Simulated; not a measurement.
**Polymorphs of TaMn₂**

Theory: DFT PBE, scalar-relativistic, plane waves, PAW. All cells share a 420 eV cutoff and Γ-centred k meshes spaced at most about 0.3 Å⁻¹ (about 0.25 or finer for metals, 2π included). Cells run with spin keep no moment; the others have no spin polarisation.

Formation energies are uncorrected and refer to the elements' standard structures at the same level.

Temperature and zero-point effects are left out. Larger cells and other orderings weren't all tried, so the list isn't exhaustive. These runs have no spin–orbit coupling, which can matter for Ta. A magnetic state wasn't ruled out in cells without spin, among them P6_3/mmc.

Invented guesses and database cells were relaxed alike, and ends that match in structure were merged. ΔE counts from the first row. Coordination counts all near atoms (those within 1.25 times the shortest distance at each site; a plus sign parts nearer from farther groups; a slash parts the counts of unlike sites). The ends were matched against large subsets of the Crystallography Open Database and the Materials Project, so a missing match doesn't prove that a structure is unreported.

| # | reached from | type and space group | atoms | Å³/atom | coordination | ΔE (meV/atom) | gap on mesh (eV) | in databases |
| --- | --- | --- | --- | --- | --- | --- | --- | --- |
| 1 | a Materials Project cell | hexagonal Laves (C14), P6_3/mmc (No. 194) | 12 | 13.1 | Ta 16, Mn 6+6 | 0 | 0.00 | Materials Project |
| 2 | cadmium chloride type (R-3m) | R-3m (No. 166) | 3 | 13.7 | Ta 12, Mn 3+9 | 558 | 0.00 | no match |
| 3 | random cell | F-43m (No. 216) | 3 | 15.2 | Ta 4+6, Mn 8/4+6 | 799 | 0.00 | no match |
| 4 | random cell | P4_2/mmc (No. 131) | 6 | 15.5 | Ta 10, Mn 2 | 1025 | 0.00 | no match |

The lowest: Space group P6_3/mmc (No. 194), hexagonal, a = 4.800 Å, c = 7.879 Å. Ta is surrounded by 12 Mn at 2.80–2.82 Å and 4 Ta at 2.94–2.95 Å; Mn on a site of symmetry -3m is surrounded by 6 Mn at 2.43 Å and 6 Ta at 2.81 Å; Mn on a site of symmetry mm2 is surrounded by 6 Mn at 2.32–2.48 Å and 6 Ta at 2.80–2.82 Å. Its energy over the elements is −0.21 eV/atom. Whether it is stable depends on the other phases of the system, which aren't compared here. The Crystallography Open Database (COD) lists this formula in space group No. 194, and no cell compared here matches those entries.

```
Ta Mn
1.0
     4.80026    0.00000    0.00000
    -2.40013    4.15714    0.00000
     0.00000    0.00000    7.87927
Ta Mn
4 8
Direct
  0.33333 0.66667 0.06258
  0.66667 0.33333 0.56258
  0.66667 0.33333 0.93742
  0.33333 0.66667 0.43742
  0.00000 0.00000 0.00000
  0.00000 0.00000 0.50000
  0.82793 0.65586 0.25000
  0.17207 0.82793 0.75000
  0.65586 0.82793 0.75000
  0.34414 0.17207 0.25000
  0.82793 0.17207 0.25000
  0.17207 0.34414 0.75000
```

The second: Space group R-3m (No. 166), trigonal, a = 2.725 Å, c = 19.107 Å. Ta has 6 Ta at 2.73 Å and 6 Mn at 2.82 Å; around Mn lie 3 Mn at 2.30 Å, 6 Mn at 2.73 Å and 3 Ta at 2.82 Å. Counting all near atoms, the first has Ta 16, Mn 6+6 and the second has Ta 12, Mn 3+9. Shaken at random and relaxed again, row 1 came back. Cells without such a test can be saddle points.

```yaml
crystal:
  lattice:
    - [1.36258, 0.78669, 6.36898]
    - [-1.36258, 0.78669, 6.36898]
    - [0.00000, -1.57338, 6.36898]
  atoms:
    - { symbol: Ta, position: [0.00000, 0.00000, 0.00000] }
    - { symbol: Mn, position: [0.78945, 0.78945, 0.78945] }
    - { symbol: Mn, position: [0.21055, 0.21055, 0.21055] }
```

Some structure types and database cells were kept out of the candidates from the start, so a known form may be missing.
